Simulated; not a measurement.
# HfTe2 (P-3m1): a series of runs

The runs below take HfTe2 through single point, with PBEsol, PBE.

Program: an electronic-structure code. These are calculated values, not measurements. Logs are shortened: lines on timing, memory, paths and dates and some standing lists are left out, and cuts for length are marked.

**1. The crystal as given**

Symmetry: P-3m1, No. 164, trigonal system. Conventional cell: a = 3.992 Å, b = 3.992 Å, c = 7.032 Å, α = 90.00°, β = 90.00°, γ = 120.00°. Around Hf (site symmetry -3m) lie 6 Te at 2.89 Å. Around Te (site symmetry 3m) lie 3 Hf at 2.89 Å.

The cell is a database's computed one.

**2. Single point, PBEsol**

The input, input.yaml:

```yaml
crystal:
  lattice:
    - [3.9924001523, 0.0, 0.0]
    - [-1.9962000762, 3.457519954, 0.0]
    - [0.0, 0.0, 7.03236271]
  atoms:
    - { symbol: Hf, position: [0.0, 0.0, 0.0] }
    - { symbol: Te, position: [0.6666666667, 0.3333333333, 0.75269935] }
    - { symbol: Te, position: [0.3333333333, 0.6666666667, 0.24730065] }
hamiltonian:
  xc: pbesol
  pseudopotentials: { kind: paw }
kpoints:
  mp_grid: { grid: [8, 8, 4] }
scf:
  occupations: { method: gaussian, width: 0.1 }
output:
  forces: true
  stress: true
  eigenvalues: true
```

Potentials or basis: built-in PAW.

Command:

```
dft run input.yaml --threads 2 --pin off --max-ram 5632MiB --backend cpu --events-out ev --progress --plain --runs-dir out
```

What it wrote:

```text
Warning: RAYON_NUM_THREADS=2 ignored (pool sized by the plan → 2); use --threads N
Engine: dft, x86_64-unknown-linux-gnu
Pseudopotentials: kind: paw
Pseudopotential: Hf, paw, valence charge 26, recommended cutoff 420 eV (normal), Hf.paw
Pseudopotential: Te, paw, valence charge 16, recommended cutoff 420 eV (normal), Te.paw
Functional definition: PBEsol
  exchange = pbesol_x
  correlation = pbesol_c
Crystal: 3 atoms, lattice volume = 97.073 Å³
Basis set: ecut = 420 eV, 1943 PW (Γ), exchange–correlation on 54×54×96 points (8 copies of the dense FFT grid, shifted against one another)
Bands: 35, of which v1, the nominal top of the filled ones, is band 29 counted from 1 (28 counted from 0)
Symmetry: 12 space group operations
Space group: P-3m1 (ITA 164), of the structure as read, at distance tolerance 4.6e-5 Å
k-points: 35 of 256
Non-local potential: Hf, projectors of the file, l = 0: 3, l = 1: 2, l = 2: 2, l = 3: 3
Non-local potential: Te, projectors of the file, l = 0: 2, l = 1: 2, l = 2: 2, l = 3: 2
PAW form: soft (Blöchl's): semilocal exchange-correlation on the pseudo side does not see the compensation charge
PAW frozen core: Hf, regenerated for the run's functional, and the local potential with it (the file was generated under x = pbe(κ = 0.804, μ = 0.2195149727645171), c = pbe(β = 0.06672455060314922))
PAW frozen core: Te, regenerated for the run's functional, and the local potential with it (the file was generated under x = pbe(κ = 0.804, μ = 0.2195149727645171), c = pbe(β = 0.06672455060314922))
PAW one-centre angular grid: Hf, 590 points (default); XC on 64 Gauss nodes
PAW one-centre angular grid: Te, 590 points (default); XC on 64 Gauss nodes
Initial density: superposition of atomic densities (neutral atoms: chi_scale 0, normalization atom), corrected by the library's trained network
Initial wavefunctions: pseudopotential atomic-orbital guess
Functional: x = pbesol(κ = 0.804, μ = 0.12345679012345678), c = pbesol(β = 0.046)
SCF iter   1: F=—  HF=-29403.420069 eV  |F-HF|=—  |Δ(HF+E_count)|=         —  Δρ=2.59e-3  dr2=1.02e-2  ethr=1.77e-3  ⟨swp⟩=5.9  Hψ=4703  notcnv=0
preconditioner: auto → LDOS  [insulator: Δε(μ)=0.124 eV  Ē_g=11.396 eV  σ=0.100 eV  W_gap=0.58  n_scr=22 (ndim 8)  ℏωp=20.6 eV  f_vac=0.110  D(μ)=0.83/eV (n_scr^D=2)  ε∞_Penn≈4.3  β→1.0]
SCF iter   2: F=—  HF=-29403.420745 eV  |F-HF|=—  |Δ(HF+E_count)|=   6.76e-4  Δρ=1.78e-3  dr2=8.12e-3  ethr=1.76e-5  ⟨swp⟩=2.0  Hψ=2521  notcnv=0  defer=28
SCF iter   3: F=—  HF=-29403.418267 eV  |F-HF|=—  |Δ(HF+E_count)|=   2.48e-3  Δρ=3.72e-4  dr2=4.01e-4  ethr=1.40e-5  ⟨swp⟩=2.0  Hψ=2160  notcnv=0  defer=28
SCF iter   4: F=—  HF=-29403.418254 eV  |F-HF|=—  |Δ(HF+E_count)|=   1.34e-5  Δρ=1.25e-4  dr2=3.74e-5  ethr=6.91e-7  ⟨swp⟩=2.0  Hψ=1385  notcnv=0  defer=4
automatic band count: iteration 4 solves 34 bands in place of 35: the levels show a gap, and the empty bands left out lie too high to hold charge; the band table lists the bands solved (type scf.n_extra_bands for more)
SCF iter   5: F=—  HF=-29403.418242 eV  |F-HF|=—  |Δ(HF+E_count)|=   1.16e-5  Δρ=2.05e-5  dr2=2.99e-7  ethr=6.45e-8  ⟨swp⟩=2.0  Hψ=2160  notcnv=0  defer=4
SCF iter   6: F=-29403.418242 eV  HF=-29403.418242 eV  |F-HF|=6.40e-8  |Δ(HF+E_count)|=   1.57e-7  Δρ=8.85e-6  dr2=9.48e-8  ethr=1.72e-10  ⟨swp⟩=7.4  Hψ=5396  notcnv=0
SCF 1 converged in 6 iterations: F = -29403.418242 eV  dr2 = 9.48e-8
SCF converged after 6 iterations
Free energy (F): -29403.418242 eV
Harris-Foulkes:  -29403.418242 eV  (|F-HF|=6.40e-8)
Internal energy: -29403.414235 eV  (E = F + TS)
E sigma→0 (E₀):  -29403.416239 eV
Entropy (-TS):   -0.004007 eV (-1.336 meV/atom)
Fermi energy:    10.028206 eV
--- Per-component energies (eV) ---
  E_band       = -713.790263
  E_kinetic    = 781.846066
  E_local      = -10696.482695  (includes V_loc(G=0)·N_el)
  E_nonlocal   = -1854.107593
  E_hartree    = 5433.026598
  E_xc         = -543.127629
  E_vxc        = -472.650093  (∫ρ·V_xc dr)
  E_paw        = -15975.841092  (= ΣΔE_a)
  E_vpaw       = 661.525422  (= ΣTr[D̂ρ^β])
  E_aug_tail   = -0.000360  (compensation charges beyond the density's cutoff)
  E_ewald      = -6550.728250
  E_core_change = 2.000722  (= ΣΔE_core)
  E_smearing   = -0.004007  (= −TS)
  E_closure    = -0.000000  (closes the sum)
  Σ components = -29403.418242   (vs F -29403.418242, Δ=0.00e0)
--- Forces (eV/Å), atoms counted from 1 ---
  atom   1  Hf     0.00000000     0.00000000     0.00000000
  atom   2  Te     0.00000000    -0.00000000     0.00908590
  atom   3  Te     0.00000000     0.00000000    -0.00908590
  max |Σ_I F_I| component: 2.63e-31 eV/Å
--- Stress (GPa, compression-positive) ---
       -2.471082      -0.000000      -0.000000
       -0.000000      -2.471082       0.000000
       -0.000000       0.000000      -1.065745
  P = ⅓ Tr σ = -2.0026 GPa (-20.026 kbar)
--- Band table (eV; the first three rows and the last of 35) ---
  k-point 0: bands = ["-52.8633", "-26.2821", "-26.2821", "-26.2786", "-26.2786", "-26.2607", "-26.2607", "-26.2597", "-26.2597", "-26.2504", "-26.2495", "-21.4770", "-21.4675", "-21.4675", "-2.8629", "-2.8425", "-2.8396", "-2.8277", "-2.8277", "-2.8219", "-2.8219", "-2.0464", "-0.7496", "5.0798", "7.8523", "7.8523", "9.8299", "10.3589", "10.3589", "10.8700", "10.9017", "10.9017", "14.0329", "14.0329"]
  k-point 1: bands = ["-52.8633", "-26.2822", "-26.2822", "-26.2784", "-26.2784", "-26.2606", "-26.2606", "-26.2597", "-26.2597", "-26.2503", "-26.2496", "-21.4770", "-21.4675", "-21.4675", "-2.8631", "-2.8429", "-2.8396", "-2.8277", "-2.8277", "-2.8219", "-2.8219", "-1.9653", "-0.8944", "5.4829", "7.8693", "7.8693", "8.7926", "10.2924", "10.2924", "10.8950", "10.8950", "11.2201", "14.1886", "14.1886"]
  k-point 2: bands = ["-52.8633", "-26.2824", "-26.2824", "-26.2782", "-26.2782", "-26.2605", "-26.2605", "-26.2598", "-26.2598", "-26.2500", "-26.2499", "-21.4770", "-21.4675", "-21.4675", "-2.8633", "-2.8433", "-2.8396", "-2.8277", "-2.8277", "-2.8219", "-2.8219", "-1.8601", "-1.0600", "6.0903", "7.8295", "7.8869", "7.8869", "10.2280", "10.2280", "10.8879", "10.8879", "11.3420", "14.3554", "14.3554"]
  k-point 34: bands = ["-52.8619", "-26.2817", "-26.2782", "-26.2771", "-26.2763", "-26.2615", "-26.2615", "-26.2602", "-26.2598", "-26.2473", "-26.2471", "-21.5230", "-21.5038", "-21.4543", "-2.8536", "-2.8494", "-2.8321", "-2.8302", "-2.8290", "-2.8252", "-2.8219", "-0.5326", "-0.4280", "5.5770", "6.2393", "6.6690", "7.3649", "7.9532", "8.1900", "11.1914", "11.9526", "12.0766", "13.7522", "14.6515"]
```

Run time: 7.2 s. Hardware: 2 threads of Intel Xeon at 2.50GHz (Skylake/Cascade Lake), shared host; peak memory 0.46 GiB.

Results:

* Free energy: -29403.4182 eV
* Pressure: -2.0 GPa
* Largest force: 0.009 eV/Å
* Band gap on the k mesh: none (metal or under the smearing width)

Forces in eV/Å, atoms in the order of the input:
```
Hf   0.000  0.000  0.000
Te   0.000  0.000  0.009
Te   0.000  0.000 -0.009
```

Stress tensor (GPa, compression positive):
```
-2.47  0.00  0.00
 0.00 -2.47  0.00
 0.00  0.00 -1.07
```

Caveat: this functional lacks dispersion, which binds the layers, so the pressure and a relaxed spacing across them are unreliable; the PAW data sets come from PBE, with cores solved anew for the run's functional, which leaves a small shift of forces and pressure.

**3. Single point, PBE**

input.yaml: that of step 2 with these lines changed.

```diff
@@ -10,3 +10,3 @@
 hamiltonian:
-  xc: pbesol
+  xc: pbe
   pseudopotentials: { kind: paw }
@@ -15,3 +15,3 @@
 scf:
-  occupations: { method: gaussian, width: 0.1 }
+  occupations: { method: gaussian, width: 0.05 }
 output:
@@ -20 +20,5 @@
   eigenvalues: true
+  write_density: true
+  write_potential: true
+  elf: true
+  volumetric_format: npy
```

Potentials or basis: built-in PAW.

Command:

```
dft run input.yaml --threads 2 --pin off --max-ram 5632MiB --backend cpu --events-out ev --progress --plain --runs-dir out
```

What it wrote:

```text
Warning: RAYON_NUM_THREADS=2 ignored (pool sized by the plan → 2); use --threads N
[... 4 set-up lines as earlier in the session ...]
Functional definition: PBE
  parameter kappa = 0.804
  parameter beta = 0.06672455060314922
  exchange = pbe_x(kappa = kappa, mu = beta*pi^2/3)
  correlation = pbe_c(beta = beta)
Crystal: 3 atoms, lattice volume = 97.073 Å³
Basis set: ecut = 420 eV, 1943 PW (Γ), exchange–correlation on 54×54×96 points (8 copies of the dense FFT grid, shifted against one another)
Bands: 35, of which v1, the nominal top of the filled ones, is band 29 counted from 1 (28 counted from 0)
[... 2 set-up lines as earlier in the session ...]
k-points: 35 of 256
[... 7 set-up lines as earlier in the session ...]
Functional: x = pbe(κ = 0.804, μ = 0.2195149727645171), c = pbe(β = 0.06672455060314922)
SCF iter   1: F=—  HF=-29683.747174 eV  |F-HF|=—  |Δ(HF+E_count)|=         —  Δρ=1.20e-3  dr2=1.18e-3  ethr=1.77e-3  ⟨swp⟩=6.3  Hψ=4797  notcnv=0
preconditioner: auto → LDOS  [insulator: Δε(μ)=0.123 eV  Ē_g=11.450 eV  σ=0.050 eV  W_gap=0.67  n_scr=22 (ndim 8)  ℏωp=20.6 eV  f_vac=0.110  D(μ)=1.34/eV (n_scr^D=2)  ε∞_Penn≈4.3  β→1.0]
SCF iter   2: F=—  HF=-29683.747945 eV  |F-HF|=—  |Δ(HF+E_count)|=   7.71e-4  Δρ=4.77e-4  dr2=4.91e-4  ethr=2.04e-6  ⟨swp⟩=2.9  Hψ=2666  notcnv=0  defer=19
SCF iter   3: F=—  HF=-29683.747840 eV  |F-HF|=—  |Δ(HF+E_count)|=   1.05e-4  Δρ=2.33e-4  dr2=8.27e-5  ethr=8.47e-7  ⟨swp⟩=2.0  Hψ=2160  notcnv=0  defer=19
SCF iter   4: F=—  HF=-29683.747814 eV  |F-HF|=—  |Δ(HF+E_count)|=   2.58e-5  Δρ=5.07e-5  dr2=4.84e-6  ethr=1.43e-7  ⟨swp⟩=2.0  Hψ=2154  notcnv=0  defer=19
SCF iter   5: F=—  HF=-29683.747814 eV  |F-HF|=—  |Δ(HF+E_count)|=   1.75e-7  Δρ=1.67e-5  dr2=4.00e-7  ethr=8.35e-9  ⟨swp⟩=2.0  Hψ=2158  notcnv=0  defer=19
SCF iter   6: F=-29683.747814 eV  HF=-29683.747814 eV  |F-HF|=2.63e-8  |Δ(HF+E_count)|=   1.70e-7  Δρ=6.49e-6  dr2=5.62e-8  ethr=1.72e-10  ⟨swp⟩=13.1  Hψ=9954  notcnv=0
SCF 1 converged in 6 iterations: F = -29683.747814 eV  dr2 = 5.62e-8
SCF converged after 6 iterations
Free energy (F): -29683.747814 eV
Harris-Foulkes:  -29683.747814 eV  (|F-HF|=2.63e-8)
Internal energy: -29683.746136 eV  (E = F + TS)
E sigma→0 (E₀):  -29683.746975 eV
Entropy (-TS):   -0.001678 eV (-0.559 meV/atom)
Fermi energy:    10.222491 eV
--- Per-component energies (eV) ---
  E_band       = -707.392166
  E_kinetic    = 781.271116
  E_local      = -10685.135062  (includes V_loc(G=0)·N_el)
  E_nonlocal   = -1864.477968
  E_hartree    = 5434.510256
  E_xc         = -547.576720
  E_vxc        = -473.140272  (∫ρ·V_xc dr)
  E_paw        = -16251.609150  (= ΣΔE_a)
  E_vpaw       = 665.054978  (= ΣTr[D̂ρ^β])
  E_aug_tail   = -0.000359  (compensation charges beyond the density's cutoff)
  E_ewald      = -6550.728250
  E_smearing   = -0.001678  (= −TS)
  E_closure    = 0.000000  (closes the sum)
  Σ components = -29683.747814   (vs F -29683.747814, Δ=0.00e0)
--- Forces (eV/Å), atoms counted from 1 ---
  atom   1  Hf     0.00000000    -0.00000000     0.00000000
  atom   2  Te     0.00000000    -0.00000000    -0.22306457
  atom   3  Te    -0.00000000     0.00000000     0.22306457
  max |Σ_I F_I| component: 2.31e-18 eV/Å
--- Stress (GPa, compression-positive) ---
        0.276931      -0.000000      -0.000000
       -0.000000       0.276931       0.000000
       -0.000000       0.000000       1.485706
  P = ⅓ Tr σ = 0.6799 GPa (6.799 kbar)
--- Band table (eV; the first three rows and the last of 35) ---
  k-point 0: bands = ["-52.7634", "-26.1963", "-26.1963", "-26.1929", "-26.1929", "-26.1748", "-26.1748", "-26.1738", "-26.1738", "-26.1642", "-26.1632", "-21.3770", "-21.3693", "-21.3693", "-2.7562", "-2.7356", "-2.7336", "-2.7216", "-2.7216", "-2.7161", "-2.7161", "-1.8824", "-0.5883", "5.2447", "7.9875", "7.9875", "9.9573", "10.4861", "10.4861", "11.0491", "11.0692", "11.0692", "14.1743", "14.1743", "14.3334"]
  k-point 1: bands = ["-52.7634", "-26.1965", "-26.1965", "-26.1927", "-26.1927", "-26.1747", "-26.1747", "-26.1738", "-26.1738", "-26.1640", "-26.1634", "-21.3770", "-21.3693", "-21.3693", "-2.7565", "-2.7359", "-2.7336", "-2.7216", "-2.7216", "-2.7161", "-2.7161", "-1.8019", "-0.7320", "5.6448", "8.0045", "8.0045", "8.9443", "10.4201", "10.4201", "11.0626", "11.0626", "11.3939", "14.3284", "14.3284", "14.6412"]
  k-point 2: bands = ["-52.7634", "-26.1966", "-26.1966", "-26.1926", "-26.1926", "-26.1746", "-26.1746", "-26.1739", "-26.1739", "-26.1638", "-26.1636", "-21.3771", "-21.3693", "-21.3693", "-2.7567", "-2.7363", "-2.7336", "-2.7216", "-2.7216", "-2.7161", "-2.7161", "-1.6976", "-0.8962", "6.2452", "7.9947", "8.0219", "8.0219", "10.3562", "10.3562", "11.0557", "11.0557", "11.5197", "14.4932", "14.4932", "14.7744"]
  k-point 34: bands = ["-52.7619", "-26.1958", "-26.1924", "-26.1913", "-26.1906", "-26.1757", "-26.1756", "-26.1744", "-26.1740", "-26.1611", "-26.1609", "-21.4242", "-21.4052", "-21.3546", "-2.7467", "-2.7433", "-2.7263", "-2.7238", "-2.7226", "-2.7195", "-2.7159", "-0.3721", "-0.2678", "5.7351", "6.3955", "6.8239", "7.5135", "8.0862", "8.3221", "11.3696", "12.1316", "12.2536", "13.9095", "14.8086", "15.6222"]
```

rho_z.tsv:

```text
# z_ang	rho[e/angstrom^3]
# format = dft-planar-average/11
# lattice	3.992400152	0.000000000	0.000000000
# lattice	-1.996200076	3.457519954	0.000000000
# lattice	0.000000000	0.000000000	7.032362710
# sites	3
# site	72	0.000000000	0.000000000	0.000000000
# site	52	1.996200076	1.152506651	5.293254841
# site	52	-0.000000000	2.305013303	1.739107869
0.000000	1.986529e0
0.146508	1.827527e0
0.293015	1.430700e0
0.439523	9.755397e-1
0.586030	6.158943e-1
0.732538	4.076247e-1
[... 40 lines left out ...]
6.739348	1.430700e0
6.885855	1.827527e0
```

It took 11 s on 2 threads of Intel Xeon at 2.50GHz (Skylake/Cascade Lake), shared host; peak memory 0.46 GiB.

What came out:

```
Free energy            : -29683.7478 eV
Pressure               : 0.7 GPa
Largest force          : 0.223 eV/Å
Band gap on the k mesh : none (metal or under the smearing width)
```

Forces in eV/Å, atoms in the order of the input:
```
Hf   0.000  0.000  0.000
Te   0.000  0.000 -0.223
Te   0.000  0.000  0.223
```

Stress tensor (GPa, compression positive):
```
0.28 0.00 0.00
0.00 0.28 0.00
0.00 0.00 1.49
```

Levels at points of the mesh, in eV from the Fermi level:
| k point | band 26 | band 27 | band 28 | band 29 | band 30 | band 31 | band 32 | band 33 |
| --- | --- | --- | --- | --- | --- | --- | --- | --- |
| (0.00, 0.00, 0.00) | -2.23 | -0.27 | 0.26 | 0.26 | 0.83 | 0.85 | 0.85 | 3.95 |
| (0.00, 0.00, -0.50) | -2.20 | -2.20 | 0.13 | 0.13 | 0.83 | 0.83 | 1.30 | 4.27 |
| (0.00, -0.50, 0.00) | -2.65 | -2.37 | -2.25 | -1.31 | 0.08 | 2.30 | 2.31 | 3.38 |
| (0.00, -0.50, -0.50) | -2.62 | -2.37 | -1.38 | -1.09 | -0.11 | 2.30 | 2.32 | 3.75 |

Caveat: this functional lacks dispersion, which binds the layers, so the pressure and a relaxed spacing across them are unreliable. Spin-orbit coupling is left out, which matters for the levels of Hf, Te.
